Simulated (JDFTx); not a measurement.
# GaP (F-43m) in JDFTx: a series of runs

The runs below take GaP through relaxation of the atoms, single point, with PBEsol, PBE, LDA.

Program: JDFTx 1.7.0 (patched build). These are calculated values, not measurements. Logs are shortened: lines on timing, memory, paths and dates and some standing lists are left out, and cuts for length are marked. The log counts tension as positive stress, the text compression.

**What was measured.**

From “Stacking defects in GaP nanowires: Electronic structure and optical properties”, 2018, arxiv:1810.01194, for a bulk crystal of GaP at 10 K: band gap 2.34 eV (indirect).

The results are compared with them further down.

### Step 1. Starting point

It takes space group F-43m (No. 216, cubic). The conventional cell has a = 5.451 Å, b = 5.451 Å, c = 5.451 Å, α = 90.00°, β = 90.00°, γ = 90.00°. Around Ga (site symmetry -43m) lie 4 P at 2.36 Å. P (site symmetry -43m) is surrounded by 4 Ga at 2.36 Å.

### Step 2. Relaxation of the atoms, PBEsol (relaxed cell strained by 0.01 in Voigt component 4)

GaP.in reads:

```
lattice \
    0.0000000000     5.1398799948     5.1398799948 \
    5.1655793947     0.0256994000     5.1398799948 \
    5.1655793947     5.1398799948     0.0256994000
coords-type Lattice
ion Ga     0.0000000000     0.0000000000     0.0000000000 1
ion P      0.7499999900     0.7499999900     0.7499999900 1

ion-species pseudo/Ga.upf
ion-species pseudo/P.upf
elec-cutoff 40 320
elec-ex-corr gga-PBEsol
kpoint-folding 6 6 6
elec-smearing Fermi 0.0018374661
elec-n-bands 15
electronic-SCF nIterations 100 energyDiffThreshold 1e-10
electronic-minimize nIterations 30 energyDiffThreshold 1e-7
forces-output-coords Cartesian
ionic-minimize nIterations 20 energyDiffThreshold 1e-8 knormThreshold 2e-5

dump-name run.$VAR
dump End Ecomponents EigStats BandEigs Kpoints Forces Stress ElecDensity Dtot KEdensity
```

Potentials or basis: PseudoDojo-SR-PBEsol-0.4.1-standard.

On the command line:

```console
> jdftx -c 1 -i GaP.in -o GaP.out
```

The log of the run:

```text
*************** JDFTx 1.7.0 (patched build) ***************

Input parsed successfully to the following command list (including defaults):
[... the input with its defaults ...]

---------- Setting up symmetries ----------

Non-trivial transmission matrix:
[   1   0   0  ]
[  -1   1   0  ]
[   0  -1   1  ]
with reduced lattice vectors:
[     -5.139880      0.000000      5.139880  ]
[      5.139880     -5.114181      5.139880  ]
[      0.025699      5.114181      0.025699  ]

Found 8 point-group symmetries of the bravais lattice
Found 4 space-group symmetries with basis
Applied RMS atom displacement 7.30523e-08 bohrs to make symmetries exact.

---------- Initializing the Grid ----------
R =
[            0      5.13988      5.13988  ]
[      5.16558    0.0256994      5.13988  ]
[      5.16558      5.13988    0.0256994  ]
unit cell volume = 271.568
G =
[  -0.611219   0.608178   0.608178  ]
[   0.611219  -0.614291   0.614291  ]
[   0.611219   0.614291  -0.614291  ]
Minimum fftbox size, Smin = [  60  60  60  ]
Chosen fftbox size, S = [  60  60  60  ]

---------- Initializing tighter grid for wavefunction operations ----------
R =
[            0      5.13988      5.13988  ]
[      5.16558    0.0256994      5.13988  ]
[      5.16558      5.13988    0.0256994  ]
unit cell volume = 271.568
G =
[  -0.611219   0.608178   0.608178  ]
[   0.611219  -0.614291   0.614291  ]
[   0.611219   0.614291  -0.614291  ]
Minimum fftbox size, Smin = [  44  44  44  ]
Chosen fftbox size, S = [  48  48  48  ]

---------- Exchange Correlation functional ----------
Initalized PBEsol GGA exchange.
Initalized PBEsol GGA correlation.

---------- Setting up pseudopotentials ----------
Width of ionic core gaussian charges (only for fluid interactions / plotting) set to 0

Reading pseudopotential file 'pseudo/Ga.upf':
  'Ga' pseudopotential, 'PBESOL' functional
  Generated using ONCVPSP code by D. R. Hamann
  13 valence electrons, 3 orbitals, 6 projectors, 1001 radial grid points, with lMax = 2
    3D    l: 2   occupation: 10.0   eigenvalue: -0.704192
    4S    l: 0   occupation:  2.0   eigenvalue: -0.329374
    4P    l: 1   occupation:  1.0   eigenvalue: -0.094479
  Core radius for overlap checks: 1.84 bohrs.

Reading pseudopotential file 'pseudo/P.upf':
  'P' pseudopotential, 'PBESOL' functional
  Generated using ONCVPSP code by D. R. Hamann
  5 valence electrons, 2 orbitals, 6 projectors, 1001 radial grid points, with lMax = 2
    3S    l: 0   occupation:  2.0   eigenvalue: -0.511448
    3P    l: 1   occupation:  3.0   eigenvalue: -0.201377
  Core radius for overlap checks: 1.66 bohrs.

Initialized 2 species with 2 total atoms.

Folded 1 k-points by 6x6x6 to 216 k-points.

---------- Setting up k-points, bands, fillings ----------
Adding inversion symmetry to k-mesh for non-inversion-symmetric unit cell.
Reduced to 46 k-points under symmetry.
Computing the number of bands and number of electrons
Calculating initial fillings.
nElectrons:  18.000000   nBands: 15   nStates: 46

----- Setting up reduced wavefunction bases (one per k-point) -----
average nbasis = 3280.542 , ideal nbasis = 3281.422

---------- Setting up ewald sum ----------
Optimum gaussian width for ewald sums = 2.335077 bohr.
Real space sum over 1331 unit cells with max indices [  5  5  5  ]
Reciprocal space sum over 2197 terms with max indices [  6  6  6  ]

---------- Allocating electronic variables ----------
Initializing wave functions:  linear combination of atomic orbitals
Note: number of bands (15) exceeds available atomic orbitals (13)
Ga pseudo-atom occupations:   s ( 2 )  p ( 1 )  d ( 10 )
P pseudo-atom occupations:   s ( 2 )  p ( 3 )
	FillingsUpdate:  mu: +0.330495430  nElectrons: 18.000000
LCAOMinimize: Iter:   0  F: -73.7399305081485608  |grad|_K:  1.735e-03  alpha:  1.000e+00
	FillingsUpdate:  mu: +0.319135412  nElectrons: 18.000000
LCAOMinimize: Iter:   1  F: -73.7478398218860605  |grad|_K:  3.776e-05  alpha:  4.928e-01  linmin: -2.357e-01  cgtest:  6.507e-01
LCAOMinimize: Encountered beta<0, resetting CG.
	FillingsUpdate:  mu: +0.319023715  nElectrons: 18.000000
LCAOMinimize: Iter:   2  F: -73.7478447973520446  |grad|_K:  1.138e-05  alpha:  6.737e-01  linmin: -8.021e-04  cgtest:  1.181e-02
	FillingsUpdate:  mu: +0.319115002  nElectrons: 18.000000
LCAOMinimize: Iter:   3  F: -73.7478452445946004  |grad|_K:  6.087e-07  alpha:  6.661e-01  linmin: -1.327e-03  cgtest: -6.818e-02
	FillingsUpdate:  mu: +0.319112477  nElectrons: 18.000000
LCAOMinimize: Iter:   4  F: -73.7478452463765848  |grad|_K:  8.737e-08  alpha:  9.287e-01  linmin:  2.227e-04  cgtest: -8.967e-03
LCAOMinimize: Converged (|Delta F|<1.000000e-06 for 2 iters).

-------- Electronic minimization -----------
Will mix electronic density at each iteration.
	FillingsUpdate:  mu: +0.319112477  nElectrons: 18.000000
	FillingsUpdate:  mu: +0.302008893  nElectrons: 18.000000
SCF: Cycle:  0   F: -73.793476769499151   dF: -4.563e-02   |Residual|: 5.219e-02   |deigs|: 1.456e-01
	FillingsUpdate:  mu: +0.302976335  nElectrons: 18.000000
SCF: Cycle:  1   F: -73.794655642719775   dF: -1.179e-03   |Residual|: 2.941e-02   |deigs|: 8.241e-03
	FillingsUpdate:  mu: +0.306063998  nElectrons: 18.000000
SCF: Cycle:  2   F: -73.794877728098783   dF: -2.221e-04   |Residual|: 3.961e-03   |deigs|: 5.119e-03
	FillingsUpdate:  mu: +0.306221524  nElectrons: 18.000000
SCF: Cycle:  3   F: -73.794884105677795   dF: -6.378e-06   |Residual|: 1.836e-03   |deigs|: 7.794e-04
	FillingsUpdate:  mu: +0.306709087  nElectrons: 18.000000
SCF: Cycle:  4   F: -73.794886226006369   dF: -2.120e-06   |Residual|: 5.991e-04   |deigs|: 7.731e-04
	FillingsUpdate:  mu: +0.306681185  nElectrons: 18.000000
SCF: Cycle:  5   F: -73.794886578210367   dF: -3.522e-07   |Residual|: 2.807e-04   |deigs|: 2.882e-04
	FillingsUpdate:  mu: +0.306708448  nElectrons: 18.000000
SCF: Cycle:  6   F: -73.794886715750422   dF: -1.375e-07   |Residual|: 3.490e-05   |deigs|: 4.077e-04
	FillingsUpdate:  mu: +0.306705695  nElectrons: 18.000000
SCF: Cycle:  7   F: -73.794886750330647   dF: -3.458e-08   |Residual|: 2.532e-05   |deigs|: 2.366e-04
	FillingsUpdate:  mu: +0.306707455  nElectrons: 18.000000
SCF: Cycle:  8   F: -73.794886767331647   dF: -1.700e-08   |Residual|: 7.375e-06   |deigs|: 3.526e-04
	FillingsUpdate:  mu: +0.306707549  nElectrons: 18.000000
SCF: Cycle:  9   F: -73.794886771660714   dF: -4.329e-09   |Residual|: 5.395e-06   |deigs|: 1.658e-04
	FillingsUpdate:  mu: +0.306707813  nElectrons: 18.000000
SCF: Cycle: 10   F: -73.794886774279789   dF: -2.619e-09   |Residual|: 1.444e-06   |deigs|: 2.210e-04
	FillingsUpdate:  mu: +0.306707831  nElectrons: 18.000000
SCF: Cycle: 11   F: -73.794886774910367   dF: -6.306e-10   |Residual|: 8.714e-07   |deigs|: 1.131e-04
	FillingsUpdate:  mu: +0.306707868  nElectrons: 18.000000
SCF: Cycle: 12   F: -73.794886775328251   dF: -4.179e-10   |Residual|: 6.560e-07   |deigs|: 2.640e-04
	FillingsUpdate:  mu: +0.306707922  nElectrons: 18.000000
SCF: Cycle: 13   F: -73.794886775420593   dF: -9.234e-11   |Residual|: 2.129e-07   |deigs|: 1.589e-04
	FillingsUpdate:  mu: +0.306707915  nElectrons: 18.000000
SCF: Cycle: 14   F: -73.794886775483548   dF: -6.295e-11   |Residual|: 2.002e-07   |deigs|: 2.000e-04
SCF: Converged (|Delta E|<1.000000e-10 for 2 iters).

Setting wave functions to eigenvectors of Hamiltonian

# Stress tensor in Cartesian coordinates [Eh/a0^3]:
[ -9.57548e-08            0            0  ]
[            0 -2.40906e-07  3.05839e-05  ]
[            0  3.05839e-05 -2.40906e-07  ]

# Ionic positions in lattice coordinates:
ion Ga  -0.000000010000000   0.000000000000000   0.000000000000000 1
ion P   0.750000000000000   0.749999990000000   0.749999990000000 1

# Forces in Cartesian coordinates:
force Ga  -0.001485368557066   0.000000000000000  -0.000000000000000 1
force P   0.001485678491142   0.000000000000000  -0.000000000000000 1

# Energy components:
   Eewald =      -48.3331825061846914
       EH =       26.0427679974320689
     Eloc =      -66.4084532113895705
      Enl =      -37.0137030171938619
      Exc =      -22.7652547049776217
 Exc_core =        9.5067581725067321
       KE =       65.1761804949595955
-------------------------------------
     Etot =      -73.7948867748473560
       TS =        0.0000000006361910
-------------------------------------
        F =      -73.7948867754835476

IonicMinimize: Iter:   0  F: -73.794886775483548  |grad|_K:  8.577e-04

#--- Lowdin population analysis ---
# oxidation-state Ga +0.090
# oxidation-state P -0.046

-------- Electronic minimization -----------
Will mix electronic density at each iteration.
	FillingsUpdate:  mu: +0.306707915  nElectrons: 18.000000
	FillingsUpdate:  mu: +0.306715563  nElectrons: 18.000000
SCF: Cycle:  0   F: -73.794890620651643   dF: -7.823e-07   |Residual|: 2.229e-04   |deigs|: 1.292e-04
	FillingsUpdate:  mu: +0.306714919  nElectrons: 18.000000
SCF: Cycle:  1   F: -73.794890710337469   dF: -8.969e-08   |Residual|: 1.001e-04   |deigs|: 6.554e-05
	FillingsUpdate:  mu: +0.306714343  nElectrons: 18.000000
SCF: Cycle:  2   F: -73.794890728588584   dF: -1.825e-08   |Residual|: 3.051e-05   |deigs|: 5.899e-05
	FillingsUpdate:  mu: +0.306714110  nElectrons: 18.000000
SCF: Cycle:  3   F: -73.794890731317864   dF: -2.729e-09   |Residual|: 8.328e-06   |deigs|: 4.924e-05
	FillingsUpdate:  mu: +0.306714062  nElectrons: 18.000000
SCF: Cycle:  4   F: -73.794890732241782   dF: -9.239e-10   |Residual|: 4.398e-06   |deigs|: 8.739e-05
	FillingsUpdate:  mu: +0.306714038  nElectrons: 18.000000
SCF: Cycle:  5   F: -73.794890732494082   dF: -2.523e-10   |Residual|: 9.657e-07   |deigs|: 8.296e-05
	FillingsUpdate:  mu: +0.306714037  nElectrons: 18.000000
SCF: Cycle:  6   F: -73.794890732599455   dF: -1.054e-10   |Residual|: 6.759e-07   |deigs|: 1.148e-04
	FillingsUpdate:  mu: +0.306714033  nElectrons: 18.000000
SCF: Cycle:  7   F: -73.794890732628460   dF: -2.900e-11   |Residual|: 1.719e-07   |deigs|: 6.878e-05
	FillingsUpdate:  mu: +0.306714033  nElectrons: 18.000000
SCF: Cycle:  8   F: -73.794890732643580   dF: -1.512e-11   |Residual|: 2.588e-07   |deigs|: 8.470e-05
SCF: Converged (|Delta E|<1.000000e-10 for 2 iters).

Setting wave functions to eigenvectors of Hamiltonian

# Stress tensor in Cartesian coordinates [Eh/a0^3]:
[ -1.87561e-08            0            0  ]
[            0 -1.61195e-07  2.89583e-05  ]
[            0  2.89583e-05 -1.61195e-07  ]

# Ionic positions in lattice coordinates:
ion Ga   0.000144499553300  -0.000144509553298  -0.000144509553298 1
ion P   0.749855490446699   0.750144499553298   0.750144499553298 1

# Forces in Cartesian coordinates:
force Ga  -0.001177286811845  -0.000000000000000   0.000000000000000 1
force P   0.001177644684441   0.000000000000000  -0.000000000000000 1

# Energy components:
   Eewald =      -48.3333618901732862
       EH =       26.0426265631185423
     Eloc =      -66.4081181967850540
      Enl =      -37.0137278938839316
      Exc =      -22.7652478300518872
 Exc_core =        9.5067581722540790
       KE =       65.1761803435259992
-------------------------------------
     Etot =      -73.7948907319955367
       TS =        0.0000000006480395
-------------------------------------
        F =      -73.7948907326435801

IonicMinimize: Iter:   1  F: -73.794890732643580  |grad|_K:  6.798e-04  alpha:  1.000e+00  linmin: -1.000e+00

#--- Lowdin population analysis ---
# oxidation-state Ga +0.090
# oxidation-state P -0.046

-------- Electronic minimization -----------
Will mix electronic density at each iteration.
	FillingsUpdate:  mu: +0.306714033  nElectrons: 18.000000
	FillingsUpdate:  mu: +0.306789820  nElectrons: 18.000000
SCF: Cycle:  0   F: -73.794896279583028   dF: -1.191e-05   |Residual|: 8.593e-04   |deigs|: 1.351e-04
	FillingsUpdate:  mu: +0.306781860  nElectrons: 18.000000
SCF: Cycle:  1   F: -73.794897207963828   dF: -9.284e-07   |Residual|: 3.932e-04   |deigs|: 6.953e-05
	FillingsUpdate:  mu: +0.306774882  nElectrons: 18.000000
SCF: Cycle:  2   F: -73.794897410252091   dF: -2.023e-07   |Residual|: 1.028e-04   |deigs|: 3.739e-05
	FillingsUpdate:  mu: +0.306773546  nElectrons: 18.000000
SCF: Cycle:  3   F: -73.794897429993895   dF: -1.974e-08   |Residual|: 2.660e-05   |deigs|: 2.379e-05
	FillingsUpdate:  mu: +0.306773146  nElectrons: 18.000000
SCF: Cycle:  4   F: -73.794897437135077   dF: -7.141e-09   |Residual|: 1.462e-05   |deigs|: 4.557e-05
	FillingsUpdate:  mu: +0.306773177  nElectrons: 18.000000
SCF: Cycle:  5   F: -73.794897439048029   dF: -1.913e-09   |Residual|: 5.457e-06   |deigs|: 3.100e-05
	FillingsUpdate:  mu: +0.306773131  nElectrons: 18.000000
SCF: Cycle:  6   F: -73.794897439858417   dF: -8.104e-10   |Residual|: 2.414e-06   |deigs|: 4.792e-05
	FillingsUpdate:  mu: +0.306773164  nElectrons: 18.000000
SCF: Cycle:  7   F: -73.794897440058449   dF: -2.000e-10   |Residual|: 9.368e-07   |deigs|: 2.407e-05
	FillingsUpdate:  mu: +0.306773156  nElectrons: 18.000000
SCF: Cycle:  8   F: -73.794897440166707   dF: -1.083e-10   |Residual|: 7.845e-07   |deigs|: 1.896e-05
	FillingsUpdate:  mu: +0.306773156  nElectrons: 18.000000
SCF: Cycle:  9   F: -73.794897440192642   dF: -2.593e-11   |Residual|: 6.331e-07   |deigs|: 1.326e-05
	FillingsUpdate:  mu: +0.306773160  nElectrons: 18.000000
SCF: Cycle: 10   F: -73.794897440209212   dF: -1.657e-11   |Residual|: 2.224e-07   |deigs|: 2.789e-05
SCF: Converged (|Delta E|<1.000000e-10 for 2 iters).

Setting wave functions to eigenvectors of Hamiltonian

# Stress tensor in Cartesian coordinates [Eh/a0^3]:
[  2.83189e-07            0            0  ]
[            0  6.79103e-08  2.27634e-05  ]
[            0  2.27634e-05  6.79103e-08  ]

# Ionic positions in lattice coordinates:
ion Ga   0.000696847400258  -0.000696857400244  -0.000696857400244 1
ion P   0.749303142599742   0.750696847400244   0.750696847400244 1

# Forces in Cartesian coordinates:
force Ga  -0.000000739120938   0.000000000000000  -0.000000000000000 1
force P   0.000002796893371   0.000000000000000  -0.000000000000000 1

# Energy components:
   Eewald =      -48.3339659517864888
       EH =       26.0421175257286670
     Eloc =      -66.4069555533642131
      Enl =      -37.0138095232955777
      Exc =      -22.7652236546992874
 Exc_core =        9.5067581704572319
       KE =       65.1761815474648074
-------------------------------------
     Etot =      -73.7948974394948607
       TS =        0.0000000007143561
-------------------------------------
        F =      -73.7948974402092119

IonicMinimize: Iter:   2  F: -73.794897440209212  |grad|_K:  1.021e-06  alpha:  1.000e+00  linmin: -8.643e-01
IonicMinimize: Converged (|grad|_K<2.000000e-05).

#--- Lowdin population analysis ---
# oxidation-state Ga +0.090
# oxidation-state P -0.046

Dumping 'run.eigStats' ...
	eMin: -0.261183 at state 41 ( [ +0.500000 +0.000000 +0.500000 ] spin 0 )
	HOMO: +0.280956 at state 0 ( [ +0.000000 +0.000000 +0.000000 ] spin 0 )
	mu  : +0.306773
	LUMO: +0.333660 at state 12 ( [ +0.000000 +0.500000 +0.500000 ] spin 0 )
	eMax: +0.738204 at state 33 ( [ +0.333333 +0.166667 -0.333333 ] spin 0 )
	HOMO-LUMO gap: +0.052704
	Optical gap  : +0.063898 at state 0 ( [ +0.000000 +0.000000 +0.000000 ] spin 0 )
Done!
[note: mu as printed may lie anywhere between the filled and the empty levels]
```

It took 5.2 min on 1 thread of Intel Xeon Platinum 8175M at 2.50GHz (Skylake/Cascade Lake), shared host; peak memory 0.19 GiB.

Results:

* Free energy: -2008.0615 eV
* Energy gained by relaxing: 0.1 meV/atom
* Ionic steps: 3
* Pressure after relaxing: 0.0 GPa
* Band gap on the k mesh: 1.43 eV, indirect (least direct gap 1.74 eV)

Stress tensor (GPa, compression positive):
```
-0.01  0.00  0.00
 0.00  0.00 -0.67
 0.00 -0.67  0.00
```

Step by step:
```tsv
step	energy change (eV)	largest force (eV/Å)	pressure (GPa)
1	0.0000	0.0764	0.01
2	-0.0001	0.0606	0.00
3	-0.0003	0.0001	0.00
```

Final structure:
```
Ga P
1.0
     0.00000    2.73351    2.73351
     2.71991    0.01360    2.71991
     2.71991    2.71991    0.01360
Ga P
1 1
Direct
  0.00070 0.99930 0.99930
  0.74930 0.75070 0.75070
```

A k mesh can miss the band edges.

(Part 1 of 2 ends here.)
